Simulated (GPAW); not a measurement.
# Si (P-1) in GPAW: relaxation of cell and atoms with PBEsol

Aim: the relaxation of cell and atoms of Si with PBEsol.

Program: GPAW 26.7.0. These are calculated values, not measurements. Logs are shortened: lines on timing, memory, paths and dates and some standing lists are left out, and cuts for length are marked. The log counts tension as positive stress, the text compression.

## (1) The cell of the first run

The typed cell holds 2 atoms: a = 4.390 Å, b = 4.317 Å, c = 3.989 Å, α = 54.32°, β = 61.08°, γ = 48.94°.

## (2) Relaxation of cell and atoms, PBEsol

run.py reads:

```python
from ase.filters import FrechetCellFilter
from ase.io import read, write
from ase.optimize import BFGS
from ase.units import Bohr
from gpaw import GPAW, PW, setup_paths
from gpaw.elf import elf_from_dft_calculation

setup_paths.insert(0, '.')

atoms = read('Si.xyz')

calc = GPAW(mode=PW(600),
            xc='PBEsol',
            kpts={'size': (8, 9, 8), 'gamma': True},
            occupations={'name': 'fermi-dirac', 'width': 0.05},
            nbands=11,
            convergence={'density': 1e-05, 'energy': 1e-05},
            random=True,
            maxiter=75,
            txt='gpaw.txt')
atoms.calc = calc
opt = BFGS(FrechetCellFilter(atoms), trajectory='relax.traj', logfile='-')
done = opt.run(fmax=0.05, steps=40)
calc.write('gs.gpw')
write('result.traj', atoms)
print('Converged:', done)
print('Cell:', atoms.cell.cellpar().round(4))
print('Volume:', round(atoms.get_volume(), 4))
print(atoms.get_scaled_positions().round(5))

# fields on the real-space grid
write('density.cube', atoms, data=calc.get_pseudo_density() * Bohr**3)
write('potential.cube', atoms, data=calc.get_electrostatic_potential())
write('elf.cube', atoms, data=elf_from_dft_calculation(calc).data)
```

Si.xyz reads:

```xyz
2
Lattice="0.1463142700 2.7349844700 3.4304596800 2.8398850800 0.3440988000 3.2326751500 2.9636132600 2.6609281200 0.2203706200" Properties=species:S:1:pos:R:3 pbc="T T T"
Si     3.1124682280      2.7570646436      3.5817564854
Si     4.3247975345      4.4179495939      5.0226253271
```

Potentials or basis: PAW data sets generated in the run's folder for this functional, pw.

Run with:

```console
$ gpaw-setup -f PBEsol Si
$ OMP_NUM_THREADS=1 python run.py
```

gpaw.txt:

```text
__  _  _
 | _ |_)|_||  |
 |__||  | ||/\| - 26.7.0

Input parameters:
  mode=PW(ecut=600.0),
  convergence={'density': 1e-05, 'energy': 1e-05},
  kpts=MonkhorstPack(size=(8, 9, 8), gamma=True),
  maxiter=75,
  nbands=11,
  occupations=Occupations(name='fermi-dirac', width=0.05),
  random=True,
  xc=XC(name='PBEsol')
Initializing wave functions with random numbers

           Si

       Si

Atoms  # Å, Bohr magnetons
|   | symbol |        x |        y |        z |    initial magnetic moments |
|---|--------|----------|----------|----------|-----------------------------|
| 0 |     Si | 3.112468 | 2.757065 | 3.581756 | ( 0.0000,  0.0000,  0.0000) |
| 1 |     Si | 4.324798 | 4.417950 | 5.022625 | ( 0.0000,  0.0000,  0.0000) |

Unit cell  # Å
| periodic |        x |        y |        z |  lengths |    angles |
|----------|----------|----------|----------|----------|-----------|
|      yes | 0.146314 | 2.734984 | 3.430460 | 4.389715 | 54.315360 |
|      yes | 2.839885 | 0.344099 | 3.232675 | 4.316658 | 61.082655 |
|      yes | 2.963613 | 2.660928 | 0.220371 | 3.988998 | 48.941544 |

Number of symmetries: 1
Symmetry operations  # r_c * U_cc + t_c -> r_c
|   | kind |            matrix            |
|---|------|------------------------------|
| 0 |  E   |  1, 0, 0,  0, 1, 0,  0, 0, 1 |

BZ-sampling:
  Number of BZ points: 576
  Number of IBZ points: 290

  Monkhorst-Pack size: [8, 9, 8]
  Monkhorst-Pack shift: [0.0625, 0.0, 0.0625]

K-points  # in reciprocal-cell coordinates
|     |                                coordinates |     weight |
|-----|--------------------------------------------|------------|
|   0 | (  0.00000000,   0.00000000,   0.00000000) | 0.00173611 |
|   1 | (  0.00000000,   0.00000000,   0.12500000) | 0.00347222 |
|   2 | (  0.00000000,   0.00000000,   0.25000000) | 0.00347222 |
|   3 | (  0.00000000,   0.00000000,   0.37500000) | 0.00347222 |
|   4 | (  0.00000000,   0.00000000,   0.50000000) | 0.00173611 |
|   5 | (  0.00000000,   0.11111111,  -0.37500000) | 0.00347222 |
|   6 | (  0.00000000,   0.11111111,  -0.25000000) | 0.00347222 |
|   7 | (  0.00000000,   0.11111111,  -0.12500000) | 0.00347222 |
|   8 | (  0.00000000,   0.11111111,   0.00000000) | 0.00347222 |
|   9 | (  0.00000000,   0.11111111,   0.12500000) | 0.00347222 |
| ... |                                            |            |
| 289 | (  0.50000000,   0.44444444,   0.50000000) | 0.00347222 |
[... 1293 lines left out ...]
No gap
No difference between direct/indirect transitions

Stress tensor  # eV/Ang^3
|         x |         y |         z |
|-----------|-----------|-----------|
|  0.010715 |  0.002719 | -0.006971 |
|  0.002719 | -0.010740 |  0.010847 |
| -0.006971 |  0.010847 |  0.010305 |

Forces  # eV/Ang
|        x |        y |        z |
|----------|----------|----------|
|  0.29631 |  0.29987 | -0.11144 |  # Si   0
| -0.29631 | -0.29987 |  0.11144 |  # Si   1

Interpolating wave functions to new cell

           Si

       Si

Atoms  # Å, Bohr magnetons
|   | symbol |        x |        y |        z |    initial magnetic moments |
|---|--------|----------|----------|----------|-----------------------------|
| 0 |     Si | 2.729111 | 2.651817 | 2.680303 | ( 0.0000,  0.0000,  0.0000) |
| 1 |     Si | 4.100942 | 3.999779 | 4.032057 | ( 0.0000,  0.0000,  0.0000) |

Unit cell  # Å
| periodic |         x |         y |         z |  lengths |    angles |
|----------|-----------|-----------|-----------|----------|-----------|
|      yes | -0.026362 |  2.668867 |  2.718200 | 3.809482 | 60.156198 |
|      yes |  2.732466 | -0.028318 |  2.694289 | 3.837495 | 61.613819 |
|      yes |  2.757938 |  2.680729 | -0.042600 | 3.846341 | 60.602038 |

Number of symmetries: 1
Symmetry operations  # r_c * U_cc + t_c -> r_c
|   | kind |            matrix            |
|---|------|------------------------------|
| 0 |  E   |  1, 0, 0,  0, 1, 0,  0, 0, 1 |

BZ-sampling:
  Number of BZ points: 576
  Number of IBZ points: 290

  Monkhorst-Pack size: [8, 9, 8]
  Monkhorst-Pack shift: [0.0625, 0.0, 0.0625]

K-points  # in reciprocal-cell coordinates
|     |                                coordinates |     weight |
|-----|--------------------------------------------|------------|
|   0 | (  0.00000000,   0.00000000,   0.00000000) | 0.00173611 |
|   1 | (  0.00000000,   0.00000000,   0.12500000) | 0.00347222 |
|   2 | (  0.00000000,   0.00000000,   0.25000000) | 0.00347222 |
|   3 | (  0.00000000,   0.00000000,   0.37500000) | 0.00347222 |
|   4 | (  0.00000000,   0.00000000,   0.50000000) | 0.00173611 |
|   5 | (  0.00000000,   0.11111111,  -0.37500000) | 0.00347222 |
|   6 | (  0.00000000,   0.11111111,  -0.25000000) | 0.00347222 |
|   7 | (  0.00000000,   0.11111111,  -0.12500000) | 0.00347222 |
|   8 | (  0.00000000,   0.11111111,   0.00000000) | 0.00347222 |
|   9 | (  0.00000000,   0.11111111,   0.12500000) | 0.00347222 |
| ... |                                            |            |
| 289 | (  0.50000000,   0.44444444,   0.50000000) | 0.00347222 |

Plane wave coefficients: 1365
Cutoff: 600.0 eV

Spin-components: 1 (collinear spins)
Bands:           11
Projectors:      10
Spin-degeneracy: 2
Datatype:        complex128

Parallelization:
  kpt:    1
  domain: 1
  band:   1
[... 115 lines left out ...]
Gap: 0.213 eV
Transition (v -> c):
  (s=0, k=0, n=3, [0.00, 0.00, 0.00]) -> (s=0, k=257, n=4, [0.50, 0.00, 0.50])
Direct/indirect transitions are different
Direct gap: 2.220 eV
Transition at: (s=0, k=0, n=3, [0.00, 0.00, 0.00])

Stress tensor  # eV/Ang^3
|         x |         y |         z |
|-----------|-----------|-----------|
|  0.010833 |  0.000025 | -0.008960 |
|  0.000025 | -0.003712 | -0.005534 |
| -0.008960 | -0.005534 |  0.003811 |

Forces  # eV/Ang
|        x |        y |        z |
|----------|----------|----------|
| -0.02734 |  0.02113 |  0.08636 |  # Si   0
|  0.02734 | -0.02113 | -0.08636 |  # Si   1

Interpolating wave functions to new cell

           Si

       Si

Atoms  # Å, Bohr magnetons
|   | symbol |        x |        y |        z |    initial magnetic moments |
|---|--------|----------|----------|----------|-----------------------------|
| 0 |     Si | 2.728586 | 2.656295 | 2.680874 | ( 0.0000,  0.0000,  0.0000) |
| 1 |     Si | 4.097980 | 4.002907 | 4.032556 | ( 0.0000,  0.0000,  0.0000) |

Unit cell  # Å
| periodic |         x |         y |         z |  lengths |    angles |
|----------|-----------|-----------|-----------|----------|-----------|
|      yes | -0.022072 |  2.672410 |  2.714763 | 3.809489 | 60.170977 |
|      yes |  2.731664 | -0.028275 |  2.694774 | 3.837264 | 61.419378 |
|      yes |  2.751660 |  2.683227 | -0.038794 | 3.843546 | 60.582992 |

Number of symmetries: 1
Symmetry operations  # r_c * U_cc + t_c -> r_c
|   | kind |            matrix            |
|---|------|------------------------------|
| 0 |  E   |  1, 0, 0,  0, 1, 0,  0, 0, 1 |

BZ-sampling:
  Number of BZ points: 576
  Number of IBZ points: 290

  Monkhorst-Pack size: [8, 9, 8]
  Monkhorst-Pack shift: [0.0625, 0.0, 0.0625]

K-points  # in reciprocal-cell coordinates
|     |                                coordinates |     weight |
|-----|--------------------------------------------|------------|
|   0 | (  0.00000000,   0.00000000,   0.00000000) | 0.00173611 |
|   1 | (  0.00000000,   0.00000000,   0.12500000) | 0.00347222 |
|   2 | (  0.00000000,   0.00000000,   0.25000000) | 0.00347222 |
|   3 | (  0.00000000,   0.00000000,   0.37500000) | 0.00347222 |
|   4 | (  0.00000000,   0.00000000,   0.50000000) | 0.00173611 |
|   5 | (  0.00000000,   0.11111111,  -0.37500000) | 0.00347222 |
|   6 | (  0.00000000,   0.11111111,  -0.25000000) | 0.00347222 |
|   7 | (  0.00000000,   0.11111111,  -0.12500000) | 0.00347222 |
|   8 | (  0.00000000,   0.11111111,   0.00000000) | 0.00347222 |
|   9 | (  0.00000000,   0.11111111,   0.12500000) | 0.00347222 |
| ... |                                            |            |
| 289 | (  0.50000000,   0.44444444,   0.50000000) | 0.00347222 |

Plane wave coefficients: 1363
Cutoff: 600.0 eV

Spin-components: 1 (collinear spins)
Bands:           11
Projectors:      10
Spin-degeneracy: 2
Datatype:        complex128

Parallelization:
  kpt:    1
  domain: 1
  band:   1
[... 684 lines left out ...]
Fermi level: 5.483
Eigenvalues  # (at kpt = [0.000, 0.000, 0.000])
| band index |      eig [eV] | occ [0-2] |
|------------|---------------|-----------|
|          0 |        -6.736 |     2.000 |
|          1 |         5.221 |     1.989 |
|          2 |         5.232 |     1.987 |
|          3 |         5.242 |     1.984 |
|          4 |         7.741 |     0.000 |
|          5 |         7.744 |     0.000 |
|          6 |         7.768 |     0.000 |
|          7 |         8.509 |     0.000 |
|          8 |        12.901 |     0.000 |
|          9 |        12.944 |     0.000 |
|         10 |        12.956 |     0.000 |

Gap: 0.491 eV
Transition (v -> c):
  (s=0, k=0, n=3, [0.00, 0.00, 0.00]) -> (s=0, k=219, n=4, [0.38, 0.00, 0.38])
Direct/indirect transitions are different
Direct gap: 2.498 eV
Transition at: (s=0, k=0, n=3, [0.00, 0.00, 0.00])

Stress tensor  # eV/Ang^3
|         x |         y |         z |
|-----------|-----------|-----------|
|  0.000289 | -0.000853 |  0.000930 |
| -0.000853 | -0.001317 |  0.000418 |
|  0.000930 |  0.000418 | -0.000325 |

Forces  # eV/Ang
|        x |        y |        z |
|----------|----------|----------|
|  0.01320 |  0.00803 | -0.00910 |  # Si   0
| -0.01320 | -0.00803 |  0.00910 |  # Si   1

# Writing to gs.gpw (mode='')
```

It took 18 min on 1 thread of Intel Xeon Platinum 8259CL at 2.50GHz (Skylake/Cascade Lake), shared host; peak memory 0.52 GiB.

Results:

| Property | Result |
| --- | --- |
| Free energy | -11.4776 eV |
| Relaxed volume | 20.09 Å³/atom |
| Relaxed cell | a = 3.843 Å, b = 3.850 Å, c = 3.842 Å, α = 59.91°, β = 60.03°, γ = 59.99° |
| Space group after relaxing (to 0.05 Å) | Fd-3m (No. 227) |
| Energy gained by relaxing | 531.1 meV/atom |
| Ionic steps | 12 |
| Pressure after relaxing | 0.1 GPa |
| Largest force after relaxing | 0.018 eV/Å |
| Band gap on the k mesh | 0.49 eV, indirect (least direct gap 2.50 eV) |

Forces on the atoms (eV/Å):
```
Si   0.013  0.008 -0.009
Si  -0.013 -0.008  0.009
```

The path:
| step | energy change (eV) | largest force (eV/Å) | pressure (GPa) | volume (Å³) |
| --- | --- | --- | --- | --- |
| 1 | 0.0000 | 1.1161 | -9.92 | 45.67 |
| 2 | -0.1474 | 1.1550 | -8.96 | 44.31 |
| 3 | -0.6648 | 0.8923 | 5.58 | 37.12 |
| 4 | -0.7148 | 0.7529 | 4.60 | 37.54 |
| 5 | -0.9466 | 1.4984 | 1.22 | 39.93 |
| 6 | -1.0056 | 0.7123 | -0.29 | 40.29 |
| 7 | -1.0301 | 0.4361 | -0.55 | 40.39 |
| 8 | -1.0523 | 0.0930 | -0.58 | 40.46 |
| 9 | -1.0546 | 0.0950 | -0.38 | 40.37 |
| 10 | -1.0613 | 0.0517 | 0.34 | 40.07 |
| 11 | -1.0618 | 0.0416 | 0.30 | 40.08 |
| 12 | -1.0622 | 0.0179 | 0.07 | 40.18 |

Final structure:
```xyz
2
Lattice="0.0100 2.7148 2.7207 2.7308 -0.0041 2.7140 2.7230 2.7102 -0.0035" Properties=species:S:1:pos:R:3 pbc="T T T"
Si    2.7317    2.7106    2.7155
Si    4.0981    4.0654    4.0735
```

Caveat: the real-space grid changes only in steps as the cell moves; an odd mesh through Γ misses points on the zone boundary, where band edges often lie.
